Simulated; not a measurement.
Crystal: CaAs2Pd2.

```
Pd As Ca
1.0
    -2.15490    2.15490    5.11336
     2.15490   -2.15490    5.11336
     2.15490    2.15490   -5.11336
Pd As Ca
2 2 1
Direct
  0.25000 0.75000 0.50000
  0.75000 0.25000 0.50000
  0.62025 0.62025 0.00000
  0.37975 0.37975 0.00000
  0.00000 0.00000 0.00000
```

The cell is a database's computed one.

Base run:

* Program: an electronic-structure code
* Functional: BLYP
* Potentials or basis: built-in PAW
* Cutoff: 420 eV (not typed: the program's choice for these potentials)
* k mesh: 9 × 9 × 9
* Occupations: fermi-dirac, width 0.05 eV
* Spin: no spin polarisation

Its results: band gap on the k mesh none (metal or under the smearing width); pressure 8.0 GPa; largest force 0.210 eV/Å.

Problem. The run is repeated on the same cell with these changes: functional from BLYP to PBEsol. What comes out?

Solution. Band gap on the k mesh none (metal or under the smearing width); pressure -2.7 GPa; largest force 0.242 eV/Å.

PBEsol binds more tightly than BLYP, so the same cell stands under less pressure.

Caveats: the PAW data sets come from PBE, with cores solved anew for the run's functional, which leaves a small shift of forces and pressure.

Wall-clock times with 5 atoms in the input: PBEsol band structure, 7.7 s; BLYP band structure, 8 s. They ran on 2 threads of AMD EPYC 9R45 (Zen 5). This isn't a like-for-like benchmark. The hosts were shared, so the times are rough. The program was a development build.
